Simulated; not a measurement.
A plane-wave DFT run (scalar-relativistic PAW potentials unless the input names others): input and command.

```yaml
crystal:
  lattice:
    - [1.8857684246, -4.9807332469, 0.0]
    - [1.8857684246, 4.9807332469, 0.0]
    - [0.0, 0.0, 3.7700945965]
  atoms:
    - { symbol: Zr, position: [0.3548665384, 0.6451334616, 0.25] }
    - { symbol: Zr, position: [0.6451334616, 0.3548665384, 0.75] }
    - { symbol: Si, position: [0.0785937851, 0.9214062149, 0.25] }
    - { symbol: Si, position: [0.9214062149, 0.0785937851, 0.75] }
basis:
  ecutwfc: 420
kpoints:
  mp_grid: { grid: [12, 12, 12] }
hamiltonian:
  xc: pbe
scf:
  occupations: { method: cold, width: 0.05 }
  initial_density: { chi_scale: 0.0 }
output:
  forces: true
  eigenvalues: true
  stress: true
```

```bash
dft run input.yaml --threads 1 --pin off --max-ram 2560MiB --backend cpu --events-out ev --progress --plain --runs-dir out
```

Abridged log:
```
Basis set: ecut = 420 eV, 1363 PW (Γ), exchange–correlation on 72×72×54 points (8 copies of the dense FFT grid, shifted against one another)
Bands: 20, of which v1, the nominal top of the filled ones, is band 16 counted from 1 (15 counted from 0)
Symmetry: 8 space group operations
k-points: 301 of 1728
SCF iter   1: F=—  HF=-9643.395417 eV  |F-HF|=—  |Δ(HF+E_count)|=         —  Δρ=3.17e-2  dr2=1.00e0  ethr=3.10e-3  ⟨swp⟩=5.5  Hψ=30787  notcnv=0
SCF iter   2: F=—  HF=-9643.151909 eV  |F-HF|=—  |Δ(HF+E_count)|=   2.44e-1  S|Δr|=    0.00e0  Δρ=1.78e-2  dr2=2.65e-1  ethr=3.10e-3  ⟨swp⟩=2.0  Hψ=9631  notcnv=0  defer=11
SCF iter   3: F=—  HF=-9643.076545 eV  |F-HF|=—  |Δ(HF+E_count)|=   7.54e-2  S|Δr|=    0.00e0  Δρ=3.39e-3  dr2=6.06e-3  ethr=8.29e-4  ⟨swp⟩=3.6  Hψ=12042  notcnv=0  defer=11
SCF iter   4: F=—  HF=-9643.075926 eV  |F-HF|=—  |Δ(HF+E_count)|=   6.19e-4  S|Δr|=    0.00e0  Δρ=2.66e-4  dr2=4.41e-5  ethr=1.89e-5  ⟨swp⟩=2.6  Hψ=8260  notcnv=0  defer=11
SCF iter   5: F=—  HF=-9643.075931 eV  |F-HF|=—  |Δ(HF+E_count)|=   5.06e-6  S|Δr|=    0.00e0  Δρ=3.64e-5  dr2=4.76e-7  ethr=1.38e-7  ⟨swp⟩=2.1  Hψ=10712  notcnv=0  defer=11
SCF iter   6: F=-9643.075931 eV  HF=-9643.075931 eV  |F-HF|=6.86e-10  |Δ(HF+E_count)|=   7.92e-8  S|Δr|=    0.00e0  Δρ=6.34e-6  dr2=2.50e-8  ethr=3.13e-10  ⟨swp⟩=5.7  Hψ=27791  notcnv=0
SCF 1 converged in 6 iterations: F = -9643.075931 eV  dr2 = 2.50e-8
SCF converged after 6 iterations
Stability not checked: this state was not tested for a lower state beside it, because cold or Methfessel-Paxton smearing, or corrected tetrahedra, fill the levels in a way that the test cannot read (fill_not_monotonic; see scf.lower_state_search)
Free energy (F): -9643.075931 eV
Harris-Foulkes:  -9643.075931 eV  (|F-HF|=6.86e-10)
Internal energy: -9643.075786 eV  (E = F + TS)
E sigma→0 (E₀):  -9643.075883 eV
Entropy (-TS):   -0.000146 eV (-0.036 meV/atom)
Fermi energy:    13.562372 eV
Step filling:    the computed levels leave a gap of 0.0050 eV = 0.1 smearing widths at the electron count; against every level under it full and every level over it empty, smearing changes F+E_penalty+E_count by -0.100 meV and its σ→0 estimate by -0.052 meV
--- Forces (eV/Å), atoms counted from 1 ---
  atom   1  Zr     0.00000000    -0.00647792     0.00000000
  atom   2  Zr     0.00000000     0.00647792     0.00000000
  atom   3  Si     0.00000000    -0.00023826     0.00000000
  atom   4  Si     0.00000000     0.00023826     0.00000000
--- Stress (GPa, compression-positive) ---
        0.017343       0.000000       0.000000
        0.000000       0.036173       0.000000
        0.000000       0.000000      -0.069814
  P = ⅓ Tr σ = -0.0054 GPa (-0.054 kbar)
```

Apart from outputs and empty bands, the input differs from a reference run on usual settings in scf.occupations.method: "gaussian" → "cold"; scf.occupations.width: 0.1 → 0.05; scf.initial_density.chi_scale: not typed → 0.0. The reference, at the same geometry, gave pressure 0.00 GPa, largest force 0.004 eV/Å, no gap on the mesh. This run converged in 6 SCF iterations with an energy at zero smearing 0.02 meV/atom above the reference's, pressure -0.01 GPa, largest force 0.006 eV/Å, no gap on the mesh.

The run took 25 s on 1 thread of Intel(R) Xeon(R) Platinum 8259CL CPU @ 2.50GHz (Skylake/Cascade Lake), on a shared host, peak memory 0.65 GiB.